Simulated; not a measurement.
# BaMn2Sb2 (I4/mmm): notebook

The runs below take BaMn2Sb2 through band structure, with RPBE, BLYP, r2SCAN, LDA, PBEsol.

Program: an electronic-structure code. These are calculated values, not measurements. Logs are shortened: lines on timing, memory, paths and dates and some standing lists are left out, and cuts for length are marked.

**Experimental background.**

“Structure-Property Relationship in Layered BaMn2Sb2 and Ba2Mn3Sb2O2”, 2019, arxiv:1901.01320 reports, for a bulk crystal of BaMn2Sb2: band gap 0.411 eV (from transport).

The runs below are set against these values where they give the same quantity.

### Step 1. Starting point

The structure is tetragonal, space group I4/mmm (No. 139). The conventional cell has a = 4.530 Å, b = 4.530 Å, c = 12.944 Å, α = 90.00°, β = 90.00°, γ = 90.00°. Ba (site symmetry 4/mmm) has 8 Sb at 3.66 Å and 8 Mn at 3.95 Å as nearest neighbours. Sb (site symmetry 4mm) is surrounded by 4 Mn at 2.70 Å. Mn (site symmetry -4m2) has 4 Sb at 2.70 Å as nearest neighbours.

The cell is a database's computed one.

### Step 2. Band structure, RPBE, collinear spin, ferromagnetic start

The input, input.yaml:

```yaml
crystal:
  lattice:
    - [-2.265153, 2.265153, 6.471912]
    - [2.265153, -2.265153, 6.471912]
    - [2.265153, 2.265153, -6.471912]
  atoms:
    - { symbol: Ba, position: [0.0, 0.0, 0.0] }
    - { symbol: Sb, position: [0.363767, 0.363767, 0.0] }
    - { symbol: Sb, position: [0.636233, 0.636233, 0.0] }
    - { symbol: Mn, position: [0.25, 0.75, 0.5], spin: 4.0 }
    - { symbol: Mn, position: [0.75, 0.25, 0.5], spin: 4.0 }
hamiltonian:
  xc: rpbe
  pseudopotentials: { kind: paw }
magnetization:
  spin_polarized: true
kpoints:
  mp_grid: { grid: [8, 8, 8] }
  band_path:
    path:
      - [[0.0, 0.0, 0.0], [0.0, 0.0, 0.5], [-0.0612491239, 0.0612491239, 0.5], [-0.280624562, 0.280624562, 0.280624562], [0.0, 0.0, 0.0], [0.5, 0.5, -0.5], [0.280624562, 0.719375438, -0.280624562], [0.0, 0.5, 0.0], [0.25, 0.25, 0.25], [0.5, 0.5, -0.0612491239], [0.5, 0.5, -0.5]]
      - [[0.0, 0.0, 0.5], [0.25, 0.25, 0.25]]
    npoints: 14
scf:
  occupations: { method: fermi_dirac, width: 0.05 }
  n_extra_bands: 12
output:
  forces: true
  stress: true
  eigenvalues: true
  fatbands: true
```

Potentials or basis: built-in PAW.

The run is started by

```
$ dft run input.yaml --threads 2 --pin off --max-ram 5632MiB --backend cpu --events-out ev --progress --plain --runs-dir out
```

Standard output:

```text
Warning: RAYON_NUM_THREADS=2 ignored (pool sized by the plan → 2); use --threads N
basis.fft_grid_basis auto: the FFT boxes are laid along the combinations [[1, 0, 1], [0, 1, 1], [0, 0, 1]] of the cell's own vectors, 4.530, 4.530 and 7.221 Å long. The dense box has 32×32×50 points. Along the cell's own vectors, as sized, it would have 50×50×50, 2.44 times as many. Of the 16 symmetry operations that the crystal satisfies within crystal.symmetry.tolerance (time reversal apart; of a slab, those that keep its plane) the dense box along the cell's own vectors carries 16, and the one as laid loses 12 of those. basis.fft_grid_basis: typed keeps the cell's own vectors: state it where this run's energies or levels are differenced outside the engine with another run's, or held beside a run that keeps those vectors.
scf.n_extra_bands = 12 over 35 filled bands (N_el = 70.0): the run solves 47 bands
Engine: dft, x86_64-unknown-linux-gnu
Pseudopotentials: kind: paw
Pseudopotential: Ba, paw, valence charge 10, recommended cutoff 420 eV (normal), Ba.paw
Pseudopotential: Sb, paw, valence charge 15, recommended cutoff 420 eV (normal), Sb.paw
Pseudopotential: Mn, paw, valence charge 15, recommended cutoff 420 eV (normal), Mn.paw
Functional definition: RPBE
  parameter kappa = 0.804
  parameter beta = 0.06672455060314922
  exchange = rpbe_x(kappa = kappa, mu = beta*pi^2/3)
  correlation = pbe_c(beta = beta)
Crystal: 5 atoms, lattice volume = 132.827 Å³
Basis set: ecut = 420 eV, 2573 PW (Γ), FFT grids on a1+a3, a2+a3, a3, exchange–correlation on 64×64×100 points (8 copies of the dense FFT grid, shifted against one another)
Bands: 47, of which v1, the nominal top of the filled ones, is band 35 counted from 1 (34 counted from 0)
Symmetry: 16 space group operations
Space group: I4/mmm (ITA 139), of the structure as read, at distance tolerance 5.1e-5 Å
Magnetic group: BNS 139.531 (UNI 1191), of the structure as read, at distance tolerance 5.1e-5 Å
k-points: 59 of 512
Non-local potential: Ba, projectors of the file, l = 0: 3, l = 1: 2, l = 2: 2, l = 3: 2
Non-local potential: Sb, projectors of the file, l = 0: 2, l = 1: 2, l = 2: 2, l = 3: 2
Non-local potential: Mn, projectors of the file, l = 0: 3, l = 1: 2, l = 2: 3, l = 3: 1
PAW form: soft (Blöchl's): semilocal exchange-correlation on the pseudo side does not see the compensation charge
PAW frozen core: Ba, regenerated for the run's functional, and the local potential with it (the file was generated under x = pbe(κ = 0.804, μ = 0.2195149727645171), c = pbe(β = 0.06672455060314922))
PAW frozen core: Sb, regenerated for the run's functional, and the local potential with it (the file was generated under x = pbe(κ = 0.804, μ = 0.2195149727645171), c = pbe(β = 0.06672455060314922))
PAW frozen core: Mn, regenerated for the run's functional, and the local potential with it (the file was generated under x = pbe(κ = 0.804, μ = 0.2195149727645171), c = pbe(β = 0.06672455060314922))
PAW one-centre angular grid: Ba, 194 points (default); XC on 64 Gauss nodes
PAW one-centre angular grid: Sb, 590 points (default); XC on 64 Gauss nodes
PAW one-centre angular grid: Mn, 590 points (default); XC on 64 Gauss nodes
Initial density: superposition of atomic densities (chi_scale 0.1, normalization cell, long waves kept (reshape's long-wave potential 0.01 eV rms))
Starting moments: Σ|m| = 8 μB on 2 of 5 sites
Initial wavefunctions: pseudopotential atomic-orbital guess
Functional: x = rpbe, c = pbe(β = 0.06672455060314922)
SCF iter   1: F=—  HF=-26753.953729 eV  |F-HF|=—  |Δ(HF+E_count)|=         —  Δρ=2.69e-2 (↑2.69e-2 ↓1.67e-2)  dr2=3.83e0  dr2_m=8.66e-2  M=7.896 μB ∫|m|=8.271 μB  β_m=0.30  ethr=3.10e-3  ⟨swp⟩=10.8  Hψ=27417  notcnv=0  defer=28
Mixer restart at iter 1: flushing history
preconditioner: auto → Kerker (q_TF=auto, 2.452 Å⁻¹)  [metal: Δε(μ)=0.006 eV  Ē_g=7.993 eV  σ=0.050 eV  W_gap=0.03  n_scr=32 (ndim 8)  ℏωp=18.2 eV  f_vac=0.000  D(μ)=5.38/eV (n_scr^D=32)]
spin=Collinear: Kerker preconditioning applied to the charge; magnetization (m = ρ↑ − ρ↓) channel mixes plain (no charge-response kernel on spin).
SCF iter   2: F=—  HF=-26754.119054 eV  |F-HF|=—  |Δ(HF+E_count)|=   1.65e-1  Δρ=1.47e-2 (↑1.47e-2 ↓1.31e-2)  dr2=1.97e0  dr2_m=1.32e-2  M=7.803 μB ∫|m|=8.196 μB  β_m=0.53  ethr=3.10e-3  ⟨swp⟩=3.3  Hψ=9023  notcnv=0  defer=317
SCF iter   3: F=—  HF=-26754.274983 eV  |F-HF|=—  |Δ(HF+E_count)|=   1.56e-1  Δρ=7.29e-3 (↑4.59e-3 ↓7.29e-3)  dr2=3.00e-1  dr2_m=6.30e-3  M=7.691 μB ∫|m|=8.138 μB  β_m=0.62  ethr=2.82e-3  ⟨swp⟩=3.9  Hψ=10293  notcnv=0  defer=319
SCF iter   4: F=—  HF=-26754.282907 eV  |F-HF|=—  |Δ(HF+E_count)|=   7.92e-3  Δρ=4.60e-3 (↑4.60e-3 ↓2.08e-3)  dr2=3.69e-2  dr2_m=5.27e-3  M=7.678 μB ∫|m|=8.141 μB  β_m=0.68  ethr=4.29e-4  ⟨swp⟩=3.3  Hψ=11003  notcnv=0  defer=331
SCF iter   5: F=—  HF=-26754.283810 eV  |F-HF|=—  |Δ(HF+E_count)|=         —  Δρ=1.22e-3 (↑7.76e-4 ↓1.22e-3)  dr2=6.19e-3  dr2_m=2.60e-4  M=7.744 μB ∫|m|=8.194 μB  β_m=0.68  ethr=5.28e-5  ⟨swp⟩=2.0  Hψ=10641  notcnv=0  defer=331
Mixer restart at iter 5: flushing history
SCF iter   6: F=—  HF=-26754.287411 eV  |F-HF|=—  |Δ(HF+E_count)|=   3.60e-3  Δρ=9.66e-4 (↑5.71e-4 ↓9.66e-4)  dr2=2.52e-3  dr2_m=3.86e-4  M=7.776 μB ∫|m|=8.220 μB  β_m=0.62  ethr=8.85e-6  ⟨swp⟩=2.2  Hψ=8177  notcnv=0  defer=331
SCF iter   7: F=—  HF=-26754.289343 eV  |F-HF|=—  |Δ(HF+E_count)|=   1.93e-3  Δρ=4.60e-4 (↑3.49e-4 ↓4.60e-4)  dr2=5.14e-4  dr2_m=1.39e-4  M=7.814 μB ∫|m|=8.252 μB  β_m=0.92  ethr=3.60e-6  ⟨swp⟩=2.0  Hψ=7703  notcnv=0  defer=331
SCF iter   8: F=—  HF=-26754.289532 eV  |F-HF|=—  |Δ(HF+E_count)|=   1.89e-4  Δρ=3.25e-4 (↑7.99e-5 ↓3.25e-4)  dr2=2.42e-4  dr2_m=2.37e-5  M=7.822 μB ∫|m|=8.260 μB  β_m=0.88  ethr=7.34e-7  ⟨swp⟩=2.0  Hψ=8351  notcnv=0  defer=331
SCF iter   9: F=—  HF=-26754.289547 eV  |F-HF|=—  |Δ(HF+E_count)|=   1.53e-5  Δρ=1.74e-4 (↑1.42e-4 ↓1.74e-4)  dr2=3.57e-5  dr2_m=2.77e-5  M=7.821 μB ∫|m|=8.258 μB  β_m=0.94  ethr=3.45e-7  ⟨swp⟩=2.0  Hψ=7391  notcnv=0  defer=331
SCF iter  10: F=—  HF=-26754.289553 eV  |F-HF|=—  |Δ(HF+E_count)|=   5.76e-6  Δρ=6.00e-5 (↑6.00e-5 ↓2.43e-5)  dr2=1.08e-5  dr2_m=5.84e-7  M=7.821 μB ∫|m|=8.258 μB  β_m=0.89  ethr=5.10e-8  ⟨swp⟩=2.1  Hψ=8360  notcnv=0  defer=331
SCF iter  11: F=—  HF=-26754.289557 eV  |F-HF|=—  |Δ(HF+E_count)|=   4.30e-6  Δρ=3.14e-5 (↑3.14e-5 ↓1.07e-5)  dr2=1.88e-6  dr2_m=3.72e-7  M=7.820 μB ∫|m|=8.258 μB  β_m=0.95  ethr=1.54e-8  ⟨swp⟩=2.0  Hψ=7646  notcnv=0  defer=331
SCF iter  12: F=—  HF=-26754.289557 eV  |F-HF|=—  |Δ(HF+E_count)|=   5.99e-8  Δρ=7.67e-6 (↑4.20e-6 ↓7.67e-6)  dr2=2.52e-7  dr2_m=2.43e-8  M=7.820 μB ∫|m|=8.258 μB  β_m=0.88  ethr=2.68e-9  ⟨swp⟩=2.1  Hψ=8389  notcnv=0  defer=331
SCF iter  13: F=—  HF=-26754.289557 eV  |F-HF|=—  |Δ(HF+E_count)|=   1.13e-8  Δρ=6.83e-6 (↑6.83e-6 ↓3.40e-6)  dr2=1.52e-7  dr2_m=4.01e-9  M=7.821 μB ∫|m|=8.259 μB  β_m=0.94  ethr=3.60e-10  ⟨swp⟩=2.5  Hψ=9521  notcnv=0  defer=331
SCF iter  14: F=-26754.289557 eV  HF=-26754.289557 eV  |F-HF|=2.42e-9  |Δ(HF+E_count)|=   1.31e-8  Δρ=1.13e-6 (↑3.87e-7 ↓1.13e-6)  dr2=4.08e-9  dr2_m=2.56e-10  M=7.820 μB ∫|m|=8.258 μB  ethr=1.43e-10  ⟨swp⟩=13.7  Hψ=26899  notcnv=0
SCF 1 converged in 14 iterations: F = -26754.289557 eV  dr2 = 4.08e-9
WARN: an SCF from antiferromagnetic starting moments (0.00, 0.00, 0.00, -4.00, 4.00 Bohr magnetons, atom by atom) was not made, by what the run has read of turns of its moments that order reads lower: the deck asks for what bars it, or types moments that do (magnetization.spin_polarized, in the input reference, names some of the keys), or the run goes by scf.lower_state_search: light, the default, which as a rule tries one only behind a close that has lost an order of both signs, or on which an open d or half-filled 4f shell of a PAW file has lost a moment that was set nearer to Hund's than to what is left; or, under a Hubbard U, one that names an f shell that the input leaves bare beside given moments, or a larger moment for a shell of low spin that is given one. standard, with a start from the atoms, tries one behind each close (in a relaxation, ahead of its steps or at their end). To set out from that order, type those moments (crystal.atoms[].spin; where shells were raised to Hund's moment, beside crystal.symmetry.detect: false) under scf.lower_state_search: light. The bands of the close that named these starting moments, or of the one ahead of a search that led to it (under cold or Methfessel-Paxton smearing those of the Gaussian ahead of it) read a cost of -220.29 meV for the turn to them, carried on from a small turn (-220.29 by the pairs of d shells alone)
NSCF: frozen V_eff on 156 k-points
SCF converged after 14 iterations
Magnetization: 7.8205 μB (38.9102 up, 31.0898 down)
Absolute magnetization: 8.2693 μB (∫|ρ↑−ρ↓|, with the PAW one-centre terms)
Spin contamination: 0.2869 ħ² per cell (⟨S²⟩ above its minimum at these occupations)
Per-site moments (μB) at R_I (Å): [(0.05696724455073746, 1.5083817653356155), (-0.05440053481091713, 1.1144685909471637), (-0.054400534810916945, 1.1144685909471637), (3.6637269506391017, 1.1144685909471637), (3.663726950639101, 1.1144685909471637)]
Free energy (F): -26754.289557 eV
Harris-Foulkes:  -26754.289557 eV  (|F-HF|=2.42e-9)
Internal energy: -26754.253396 eV  (E = F + TS)
E sigma→0 (E₀):  -26754.271476 eV
Entropy (-TS):   -0.036162 eV (-7.232 meV/atom)
Fermi energy:    10.862703 eV
--- Per-component energies (eV) ---
  E_band       = -938.195982
  E_kinetic    = 1188.105686
  E_local      = -9371.842629  (includes V_loc(G=0)·N_el)
  E_nonlocal   = 1280.008708
  E_hartree    = 4112.241885
  E_xc         = -670.449729
  E_vxc        = -614.791256  (∫ρ·V_xc dr)
  E_paw        = -17027.589378  (= ΣΔE_a)
  E_vpaw       = -1644.155310  (= ΣTr[D̂ρ^β])
  E_aug_tail   = -0.000024  (compensation charges beyond the density's cutoff)
  E_ewald      = -6264.558950
  E_core_change = -0.168965  (= ΣΔE_core)
  E_smearing   = -0.036162  (= −TS)
  E_closure    = 0.000000  (closes the sum)
  Σ components = -26754.289557   (vs F -26754.289557, Δ=0.00e0)
--- Forces (eV/Å), atoms counted from 1 ---
  atom   1  Ba     0.00000000     0.00000000     0.00000000
  atom   2  Sb     0.00000000    -0.00000000     0.19753965
  atom   3  Sb     0.00000000    -0.00000000    -0.19753965
  atom   4  Mn     0.00000000    -0.00000000     0.00000000
  atom   5  Mn     0.00000000    -0.00000000     0.00000000
  max |Σ_I F_I| component: 1.11e-16 eV/Å
--- Stress (GPa, compression-positive) ---
        2.437436       0.000000      -0.000000
        0.000000       2.437436      -0.000000
        0.000000       0.000000       2.494443
  P = ⅓ Tr σ = 2.4564 GPa (24.564 kbar)
--- Band table (eV; the first three rows and the last of 118) ---
  k-point 0 ↑: bands = ["-70.4377", "-70.4347", "-39.3084", "-39.3042", "-39.0571", "-39.0571", "-39.0343", "-39.0343", "-17.8383", "-17.8383", "-17.8358", "-17.8339", "-17.8339", "-17.8142", "-17.8058", "-17.8041", "-17.7812", "-17.7785", "-17.3399", "-2.6307", "-2.5403", "-2.5403", "0.2368", "1.9947", "5.8115", "7.2025", "7.2025", "7.4533", "7.7287", "7.9500", "7.9500", "8.2917", "8.4496", "8.8345", "9.2197", "9.2197", "9.3600", "10.9940", "11.6442", "11.6442", "12.8514", "13.0828", "13.2925", "14.0344", "14.4194", "14.8022", "15.2418"]
  k-point 1 ↑: bands = ["-70.4375", "-70.4349", "-39.3081", "-39.3045", "-39.0574", "-39.0534", "-39.0380", "-39.0341", "-17.8401", "-17.8384", "-17.8354", "-17.8343", "-17.8337", "-17.8139", "-17.8051", "-17.8037", "-17.7813", "-17.7788", "-17.3349", "-2.6112", "-2.6087", "-2.5744", "0.4494", "1.9548", "6.0093", "6.9791", "7.2678", "7.5275", "7.5560", "7.8068", "8.0032", "8.3142", "8.4476", "8.7341", "8.7471", "9.1045", "9.5838", "10.4812", "10.7715", "12.4820", "12.8872", "13.5826", "13.7552", "14.0918", "14.7960", "15.0980", "15.2248"]
  k-point 2 ↑: bands = ["-70.4370", "-70.4354", "-39.3073", "-39.3052", "-39.0583", "-39.0469", "-39.0447", "-39.0334", "-17.8426", "-17.8387", "-17.8352", "-17.8350", "-17.8332", "-17.8133", "-17.8033", "-17.8028", "-17.7828", "-17.7795", "-17.3229", "-2.7231", "-2.6556", "-2.5613", "0.9024", "1.9033", "6.0871", "6.7285", "6.9181", "7.4520", "7.7232", "7.9623", "8.0699", "8.2003", "8.3284", "8.5340", "8.5669", "8.7643", "9.5987", "9.9397", "10.2168", "12.1766", "13.3162", "13.7123", "13.7482", "14.0465", "14.6226", "15.1112", "15.9458"]
  k-point 58 ↓: bands = ["-66.5088", "-66.5051", "-35.3103", "-35.3049", "-35.2357", "-35.2357", "-35.2081", "-35.2081", "-17.8511", "-17.8511", "-17.8502", "-17.8429", "-17.8429", "-17.8274", "-17.8161", "-17.8129", "-17.7978", "-17.7964", "-17.3168", "-2.6761", "-2.4902", "-2.4902", "0.9777", "1.2012", "7.5433", "8.4909", "8.7001", "8.7001", "8.7623", "8.7623", "10.4639", "10.6310", "10.7833", "12.1765", "12.1765", "12.2920", "12.4589", "12.8599", "12.9544", "13.6326", "13.6326", "14.3647", "14.4807", "14.7545", "15.4220", "15.4220", "15.5114"]
```

It took 2.3 min on 2 threads of Intel Xeon at 2.50GHz (Skylake/Cascade Lake), shared host; peak memory 1.1 GiB.

Results:

```yaml
Free_energy: -26754.2896 eV
Pressure: 2.5 GPa
Largest_force: 0.198 eV/Å
Band_gap_on_the_k_mesh: none (metal or under the smearing width)
Net_moment: 7.82 μB per cell
Absolute_moment: 8.27 μB per cell
Site_moments: Ba +0.06; Sb -0.05; Mn +3.66 μB
```

Forces in eV/Å, atoms in the order of the input:
```
Ba   0.000  0.000  0.000
Sb   0.000  0.000  0.198
Sb   0.000  0.000 -0.198
Mn   0.000  0.000  0.000
Mn   0.000  0.000  0.000
```

Levels at the corners of the path, in eV from the Fermi level:
Spin up:
```
point  band 35  band 36  band 37  band 38  band 39  band 40  band 41  band 42  band 43  band 44
    Γ    -1.64    -1.64    -1.50     0.13     0.78     0.78     1.99     2.22     2.43     3.17
    X    -2.29    -2.00    -1.72    -1.31    -1.29    -0.87     2.40     3.10     3.48     5.03
    Y    -2.30    -1.87    -1.70    -1.40    -1.29    -0.75     2.49     3.01     3.64     4.39
    S    -2.45    -1.91    -0.90    -0.55     0.71     0.75     1.23     2.03     2.47     2.88
    Γ    -1.64    -1.64    -1.50     0.13     0.78     0.78     1.99     2.22     2.43     3.17
    Z    -1.49    -1.49    -1.00    -0.97     0.29     1.01     1.01     1.79     3.19     3.53
   S1    -2.45    -1.91    -0.90    -0.55     0.71     0.75     1.23     2.03     2.47     2.88
    N    -2.52    -2.18    -0.48    -0.40    -0.17     0.50     1.92     2.36     2.60     2.80
    P    -2.29    -1.87    -1.87    -1.30    -1.30    -0.99     3.21     3.26     3.26     3.61
   Y1    -2.30    -1.87    -1.70    -1.40    -1.29    -0.75     2.49     3.01     3.64     4.39
    Z    -1.49    -1.49    -1.00    -0.97     0.29     1.01     1.01     1.79     3.19     3.53
    X    -2.29    -2.00    -1.72    -1.31    -1.29    -0.87     2.40     3.10     3.48     5.03
    P    -2.29    -1.87    -1.87    -1.30    -1.30    -0.99     3.21     3.26     3.26     3.61
```
Spin down:
```tsv
point	band 29	band 30	band 31	band 32	band 33	band 34
Γ	-2.03	-1.70	-0.41	0.55	0.61	0.67
X	-2.35	-1.00	-0.65	0.07	0.13	0.38
Y	-2.43	-1.10	-0.58	0.04	0.16	0.50
S	-1.88	-1.37	0.08	0.15	0.53	0.59
Γ	-2.03	-1.70	-0.41	0.55	0.61	0.67
Z	-2.10	-2.10	-0.40	-0.23	-0.08	1.31
S1	-1.88	-1.37	0.08	0.15	0.53	0.59
N	-1.89	-1.57	0.22	0.39	0.51	0.54
P	-2.48	-1.38	-0.14	0.10	0.10	0.23
Y1	-2.43	-1.10	-0.58	0.04	0.16	0.50
Z	-2.10	-2.10	-0.40	-0.23	-0.08	1.31
X	-2.35	-1.00	-0.65	0.07	0.13	0.38
P	-2.48	-1.38	-0.14	0.10	0.10	0.23
```

Caveat: the magnetic or orbital state may not be the lowest; spin-orbit coupling is left out, which moves the levels of the heavy elements; only a ferromagnetic start was run, and an antiferromagnetic order may lie lower in energy; the PAW data sets come from PBE, with cores solved anew for the run's functional, which leaves a small shift of forces and pressure.

### Step 3. Band structure, BLYP, collinear spin, ferromagnetic start

input.yaml: that of step 2 with these lines changed.

```diff
@@ -12,3 +12,3 @@
 hamiltonian:
-  xc: rpbe
+  xc: blyp
   pseudopotentials: { kind: paw }
```

Potentials or basis: built-in PAW.

The run is started by

```
$ dft run input.yaml --threads 2 --pin off --max-ram 5632MiB --backend cpu --events-out ev --progress --plain --runs-dir out
```

Wall time 2.4 min (2 threads of Intel Xeon at 2.50GHz (Skylake/Cascade Lake), shared host); peak memory 1.1 GiB.

Results (log left out):

- Free energy: -26784.5438 eV
- Pressure: 3.0 GPa
- Largest force: 0.016 eV/Å
- Band gap on the k mesh: none (metal or under the smearing width)
- Net moment: 7.37 μB per cell
- Absolute moment: 7.78 μB per cell
- Site moments: Ba +0.05; Sb -0.05; Mn +3.49 μB

Forces in eV/Å, atoms in the order of the input:
```
Ba   0.000  0.000  0.000
Sb   0.000  0.000 -0.016
Sb   0.000  0.000  0.016
Mn   0.000  0.000  0.000
Mn   0.000  0.000  0.000
```

Stress tensor (GPa, compression positive):
```
2.84 0.00 0.00
0.00 2.84 0.00
0.00 0.00 3.30
```

Levels at the corners of the path, in eV from the Fermi level:
Spin up:
| point | band 37 | band 38 | band 39 | band 40 | band 41 | band 42 |
| --- | --- | --- | --- | --- | --- | --- |
| Γ | -1.23 | 0.32 | 0.86 | 0.86 | 2.21 | 2.31 |
| X | -1.51 | -1.06 | -1.04 | -0.78 | 2.52 | 3.34 |
| Y | -1.48 | -1.20 | -1.04 | -0.62 | 2.61 | 3.23 |
| S | -0.71 | -0.43 | 0.81 | 0.84 | 1.37 | 2.11 |
| Γ | -1.23 | 0.32 | 0.86 | 0.86 | 2.21 | 2.31 |
| Z | -0.90 | -0.80 | 0.48 | 1.06 | 1.06 | 1.99 |
| S1 | -0.71 | -0.43 | 0.81 | 0.84 | 1.37 | 2.11 |
| N | -0.37 | -0.22 | -0.03 | 0.61 | 2.01 | 2.41 |
| P | -1.65 | -1.05 | -1.05 | -0.90 | 3.25 | 3.42 |
| Y1 | -1.48 | -1.20 | -1.04 | -0.62 | 2.61 | 3.23 |
| Z | -0.90 | -0.80 | 0.48 | 1.06 | 1.06 | 1.99 |
| X | -1.51 | -1.06 | -1.04 | -0.78 | 2.52 | 3.34 |
| P | -1.65 | -1.05 | -1.05 | -0.90 | 3.25 | 3.42 |
Spin down:
| point | band 28 | band 29 | band 30 | band 31 | band 32 | band 33 | band 34 | band 35 | band 36 | band 37 |
| --- | --- | --- | --- | --- | --- | --- | --- | --- | --- | --- |
| Γ | -2.07 | -2.07 | -1.68 | -0.49 | 0.45 | 0.47 | 0.50 | 0.99 | 0.99 | 1.47 |
| X | -2.62 | -2.32 | -0.89 | -0.64 | -0.05 | 0.01 | 0.26 | 0.79 | 0.97 | 1.03 |
| Y | -2.60 | -2.40 | -1.02 | -0.58 | -0.07 | 0.04 | 0.36 | 0.80 | 0.98 | 1.02 |
| S | -2.35 | -1.89 | -1.41 | 0.00 | 0.09 | 0.43 | 0.49 | 0.69 | 0.95 | 1.11 |
| Γ | -2.07 | -2.07 | -1.68 | -0.49 | 0.45 | 0.47 | 0.50 | 0.99 | 0.99 | 1.47 |
| Z | -2.14 | -2.10 | -2.10 | -0.48 | -0.34 | 0.00 | 1.17 | 1.17 | 1.21 | 1.46 |
| S1 | -2.35 | -1.89 | -1.41 | 0.00 | 0.09 | 0.43 | 0.49 | 0.69 | 0.95 | 1.11 |
| N | -2.35 | -1.89 | -1.58 | 0.13 | 0.29 | 0.41 | 0.43 | 0.55 | 0.68 | 1.33 |
| P | -2.46 | -2.46 | -1.26 | -0.16 | -0.02 | -0.02 | 0.12 | 0.88 | 0.88 | 1.03 |
| Y1 | -2.60 | -2.40 | -1.02 | -0.58 | -0.07 | 0.04 | 0.36 | 0.80 | 0.98 | 1.02 |
| Z | -2.14 | -2.10 | -2.10 | -0.48 | -0.34 | 0.00 | 1.17 | 1.17 | 1.21 | 1.46 |
| X | -2.62 | -2.32 | -0.89 | -0.64 | -0.05 | 0.01 | 0.26 | 0.79 | 0.97 | 1.03 |
| P | -2.46 | -2.46 | -1.26 | -0.16 | -0.02 | -0.02 | 0.12 | 0.88 | 0.88 | 1.03 |

Caveat: the magnetic or orbital state may not be the lowest; spin-orbit coupling is left out, which moves the levels of the heavy elements; only a ferromagnetic start was run, and an antiferromagnetic order may lie lower in energy; the PAW data sets come from PBE, with cores solved anew for the run's functional, which leaves a small shift of forces and pressure.

(Part 1 of 2 ends here.)
